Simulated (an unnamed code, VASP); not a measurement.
# Al2O3 in VASP and in the unnamed code

File INCAR:

```
SYSTEM = Al2O3
PREC = Accurate
ENCUT = 600
EDIFF = 1E-7
ISMEAR = -1
SIGMA = 0.05
LREAL = .False.
LASPH = .True.
NELM = 100
ALGO = Normal
ISIF = 3
LWAVE = .False.
LCHARG = .False.
GGA = RP
IVDW = 13
IBRION = 2
NSW = 40
EDIFFG = -0.01
```

File KPOINTS:

```
Automatic mesh
0
Gamma
  7 7 7
  0 0 0
```

Contents of POSCAR:

```
Al2O3
1.0
    2.3988000139      1.3849478338      4.4627087000
   -2.3988000139      1.3849478338      4.4627087000
    0.0000000000     -2.7698956675      4.4627087000
Al O
4 6
Direct
    0.6931981500      0.6931981500      0.6931981500
    0.3068018500      0.3068018500      0.3068018500
    0.5000000000      0.5000000000      0.5000000000
    0.0000000000      0.0000000000      0.0000000000
    0.1079725200      0.3960377100      0.7203614700
    0.2796385300      0.8920274800      0.6039622900
    0.6039622900      0.2796385300      0.8920274800
    0.3960377100      0.7203614700      0.1079725200
    0.7203614700      0.1079725200      0.3960377100
    0.8920274800      0.6039622900      0.2796385300
```

The input input.yaml:

```yaml
crystal:
  lattice:
    - [2.3988000139, 1.3849478338, 4.4627087]
    - [-2.3988000139, 1.3849478338, 4.4627087]
    - [0.0, -2.7698956675, 4.4627087]
  atoms:
    - { symbol: Al, position: [0.69319815, 0.69319815, 0.69319815] }
    - { symbol: Al, position: [0.30680185, 0.30680185, 0.30680185] }
    - { symbol: Al, position: [0.5, 0.5, 0.5] }
    - { symbol: Al, position: [0.0, 0.0, 0.0] }
    - { symbol: O, position: [0.10797252, 0.39603771, 0.72036147] }
    - { symbol: O, position: [0.27963853, 0.89202748, 0.60396229] }
    - { symbol: O, position: [0.60396229, 0.27963853, 0.89202748] }
    - { symbol: O, position: [0.39603771, 0.72036147, 0.10797252] }
    - { symbol: O, position: [0.72036147, 0.10797252, 0.39603771] }
    - { symbol: O, position: [0.89202748, 0.60396229, 0.27963853] }
hamiltonian:
  xc: rpbe
  pseudopotentials: { kind: paw }
  dispersion: d4
kpoints:
  mp_grid: { grid: [7, 7, 7] }
scf:
  occupations: { method: fermi_dirac, width: 0.05 }
output:
  forces: true
  stress: true
  eigenvalues: true
relax:
  f_tol: 0.01
  max_steps: 40
  cell: { stress_tol: 0.05 }
```

Measurements of this composition are mostly on another form, of space group No. 167.

Alike in both runs: task relaxation of cell and atoms; functional RPBE; dispersion D4; k mesh 7 × 7 × 7; occupations fermi-dirac, width 0.05 eV; no spin polarisation.

```csv
,VASP,unnamed code
version,VASP 6.6.1,unnamed code
potentials or method,"VASP PAW PBE potentials, release 64 (Al, O)",unnamed-code PAW
plane-wave cutoff (eV),600,420
valence electrons in the cell,48,48
```

The unnamed code gave:

- gap on the k mesh at the Fermi level, each at its own relaxed structure (eV): 6.05
- relaxed volume (Å³/atom): 8.95
- relaxed cell length with the largest relative difference (Å): 5.253
- energy change over the relaxation (meV/atom): -2

Problem. Which values does VASP return?

Solution. gap on the k mesh at the Fermi level, each at its own relaxed structure (eV): 6.09; relaxed volume (Å³/atom): 8.90; relaxed cell length with the largest relative difference (Å): 5.243; energy change over the relaxation (meV/atom): -2.

Caveats: the PAW data sets were made with another functional, which shifts forces and pressure a little (VASP); an odd mesh through Γ misses points on the zone boundary, where band edges often lie (VASP); odd divisions of the mesh miss points on the zone boundary, where band edges often lie, so the gap on the mesh can be too wide (unnamed code); the plane-wave basis is chosen anew once the cell has moved, so the energies of steps on either side of that aren't comparable (unnamed code); the pressure holds a Pulay correction of +0.7 GPa for the finite cutoff (unnamed code); the PAW data sets come from PBE, with cores solved anew for the run's functional, which leaves a small shift of forces and pressure (unnamed code). As with any semilocal functional, this RPBE gap is likely too small.

Time and hardware:

|  | VASP | unnamed code |
| --- | --- | --- |
| wall time | not given | 28 s |
| run on | 1 core | 4 threads |
| processor | AMD EPYC 9R45 (Zen 5) | Arm Neoverse V2 |
| launch command | `mpirun -np 1 vasp_std > vasp.out` | `dft run input.yaml --threads 4 --pin off --max-ram 11264MiB --backend cpu --events-out ev --progress --plain --runs-dir out` |

Each run was timed once on a shared host, so it is rough. The unnamed code's time covers its whole relaxation, of 9 steps. The unnamed code was a development build.
